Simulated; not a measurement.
Crystal: SnS.

```xyz
2
Lattice="0.0000 2.9000 2.9000 2.9000 0.0000 2.9000 2.9000 2.9000 0.0000" Properties=species:S:1:pos:R:3 pbc="T T T"
Sn    2.9000    2.9000    2.9000
S     0.0000    0.0000    0.0000
```

Measurements of this composition are mostly on another form, of space group No. 62.

| Item | Value |
| --- | --- |
| Program | unnamed code |
| Task | relaxation of cell and atoms |
| Functional | RPBE |
| Potentials or basis | built-in PAW |
| Cutoff | 420 eV (not typed: the program's choice for these potentials) |
| k mesh | 8 × 8 × 8 |
| Occupations | tetrahedron |
| Spin | spin-orbit coupling, no magnetisation |

At the start: volume 24.39 Å³/atom.

Question: Where does the relaxation end?

Answer: It ends after 5 steps and the volume is 25.79 Å³/atom (+5.7 %); space group Fm-3m (No. 225, to 0.05 Å).

Step by step:
```tsv
step	energy change (eV)	largest force (eV/Å)	volume (Å³)
1	0.0000	0.0000	48.78
2	-0.0200	0.0000	52.90
3	-0.0250	0.0000	51.70
4	-0.0251	0.0000	51.58
5	-0.0256	0.0000	51.58
```

Final structure:
```cif
data_structure
_symmetry_space_group_name_H-M 'P 1'
_symmetry_Int_Tables_number 1
_cell_length_a 4.1783
_cell_length_b 4.1783
_cell_length_c 4.1783
_cell_angle_alpha 60.000
_cell_angle_beta 60.000
_cell_angle_gamma 60.000
_cell_volume 51.58
loop_
_atom_site_label
_atom_site_type_symbol
_atom_site_fract_x
_atom_site_fract_y
_atom_site_fract_z
_atom_site_occupancy
Sn1 Sn 0.50000 0.50000 0.50000 1
S1 S 0.00000 0.00000 0.00000 1
```

Caveat: the plane-wave basis is chosen anew once the cell has moved, so the energies of steps on either side of that aren't comparable; the PAW data sets come from PBE, with cores solved anew for the run's functional, which leaves a small shift of forces and pressure; with tetrahedron occupations forces and stress needn't match the slope of the energy.

Time and hardware: the RPBE cell relaxation with spin-orbit coupling behind this (2 atoms in its input) took 29 s on one thread of Arm Neoverse V2, with a peak memory of 0.44 GiB. Launch command: `dft run input.yaml --threads 1 --pin off --max-ram 2560MiB --backend cpu --events-out ev --progress --plain --runs-dir out`. The host was shared with other jobs. The program was a development build.
